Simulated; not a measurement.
Crystal: LaGe3Rh.

```
La Rh Ge
1.0
    -2.21609    2.21609    5.05065
     2.21609   -2.21609    5.05065
     2.21609    2.21609   -5.05065
La Rh Ge
1 1 3
Direct
  0.57868 0.57868 0.00000
  0.23888 0.23888 0.00000
  0.00038 0.00038 0.00000
  0.84193 0.34193 0.50000
  0.34193 0.84193 0.50000
```

The cell is a database's computed one.

```yaml
Program: an electronic-structure code
Task: single point
Functional: PBE
Potentials_or_basis: built-in PAW
Cutoff: "420 eV (not typed: the program's choice for these potentials)"
k_mesh: 9 × 9 × 9
Occupations: fermi-dirac, width 0.05 eV
Spin: no spin polarisation
```

On this cell: pressure 2.0 GPa; largest force 0.071 eV/Å; band gap on the k mesh none (metal or under the smearing width).

The same run follows on a disturbed copy (atoms moved at random, drawn with an rms of 0.05 Å):

```
La Rh Ge
1.0
    -2.21609    2.21609    5.05065
     2.21609   -2.21609    5.05065
     2.21609    2.21609   -5.05065
La Rh Ge
1 1 3
Direct
  0.58191 0.57084 0.99855
  0.25193 0.24772 0.01625
  0.00412 0.99960 0.01402
  0.83120 0.34655 0.49653
  0.33779 0.83284 0.48760
```

Problem. What changes?

Solution. The energy (extrapolated to zero smearing) moves by +21.9 meV/atom; pressure 2.6 GPa; largest force 1.489 eV/Å; band gap on the k mesh none (metal or under the smearing width).

Forces on the atoms (eV/Å):
```
La   0.160  0.007  0.174
Rh  -0.704 -0.911 -0.944
Ge  -0.115 -0.189  0.660
Ge  -0.115  1.017  0.112
Ge   0.774  0.077 -0.001
```

Stress tensor (GPa, compression positive):
```
 3.00 -0.07  0.97
-0.07  3.46  1.14
 0.97  1.14  1.20
```

Of two timed runs behind this (PBE single point; inputs of 5 atoms), the shorter took 8 s of wall time and the longer 49 s, on 2 threads of Intel Xeon 6975P-C (Granite Rapids). Launch command: `dft run input.yaml --threads 2 --pin off --max-ram 5120MiB --backend cpu --events-out ev --progress --plain --runs-dir out`. The hosts were shared with other jobs. The program was a development build.
